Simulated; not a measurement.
## SiOs: balancing the decomposition

These are results of DFT PBE, scalar-relativistic, plane waves, PAW, not measurements. Settings: cutoff 420 eV, Γ-centred meshes spaced at most about 0.3 Å⁻¹, and about 0.25 Å⁻¹ or finer for metals (2π included), Gaussian smearing. No spin polarisation.

Energies over the elements count from the elements' standard structures at the same level, with no fitted energy shifts.

Temperature and zero-point effects are left out. Spin–orbit coupling, which can matter for Os, is left out.

A trial structure of SiOs (reached from: NbRh type (P4/mmm), changed on relaxing; relaxed: space group Pm-3m (No. 221), a = 2.958 Å) has a formation energy of -0.330 eV/atom. At its composition the lowest mixture among the elements and 3 reference phases computed alike (others may be missing) consists of these:

```json
{"phase": "Os (solid)", "source": "element", "ΔE_f (eV/atom)": "0.000"}
{"phase": "Si3Os2 (Pbcn)", "source": "Materials Project", "ΔE_f (eV/atom)": "-0.436"}
```

Task: Write the balanced decomposition and find its energy per atom, per formula unit and per mole of formula units.

Result: Balancing Si and Os gives 3 SiOs → Os + Si3Os2. The left side holds 6 atoms, and the products take 1/6 (Os) and 5/6 (Si3Os2) of them. The mixture therefore lies at 1/6 × (0.000) + 5/6 × (-0.436) = -0.363 eV/atom. The reaction energy is -0.363 − (-0.330) = -0.033 eV/atom. Times 2 atoms that is -0.066 eV per SiOs, and times 96.485 it is -6 kJ per mole of SiOs. Decomposition is downhill, so the trial structure is unstable against this mixture.
